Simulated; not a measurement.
# Energy landscape near a ZnAg structure

All numbers below come from DFT PBEsol, scalar-relativistic, plane waves, PAW.

Plane waves to 420 eV, a k mesh through Γ of 12×12×12 on the computed 2-atom cell and Gaussian smearing (0.10 eV); no spin polarisation.

Reference cell:

```
CELL_PARAMETERS angstrom
3.15600 0.00000 0.00000
0.00000 3.15600 0.00000
0.00000 0.00000 3.15600
ATOMIC_POSITIONS crystal
Zn 0.50000 0.50000 0.50000
Ag 0.00000 0.00000 0.00000
```

Each variant moves atoms of this cell by the vectors given, if any (Å), and then applies a symmetric strain (tensor components, Cartesian axes). The reference cell isn't relaxed at this level. Energies are per atom at zero smearing, counted from the lowest variant. Pressure is positive in compression.

1. no strain; moves: Zn1 (0.000, 0.225, 0.000)
2. no strain; moves: Zn1 (0.048, 0.335, -0.162)
3. strain (xx yy zz yz xz xy, %) 3.28 3.28 3.28 -6.00 -6.00 -6.00; moves: Zn1 (-0.035, -0.035, -0.035); Ag2 (0.035, 0.035, 0.035)
4. no strain; moves: Zn1 (0.000, 0.000, 0.375)
5. strain (xx yy zz yz xz xy, %) 4.45 4.45 4.45 -2.00 2.00 2.00

| result | ΔE (meV/atom) | P (GPa) | largest force (eV/Å) |
| --- | --- | --- | --- |
| A | 85.1 | -11.78 | 0.00 |
| B | 71.4 | 1.70 | 1.19 |
| C | 85.0 | 2.06 | 1.50 |
| D | 178.4 | -4.52 | 1.00 |
| E | 0.0 | -1.75 | 0.71 |

Which variant gave which result?

A is 5, B is 4, C is 2, D is 3, E is 1.

Timing: 5 timed runs behind this (PBEsol single point; inputs of 2 atoms) took 7.3 to 52 s of wall time each (median 12 s), on one thread (processor not recorded). The program was a development build.
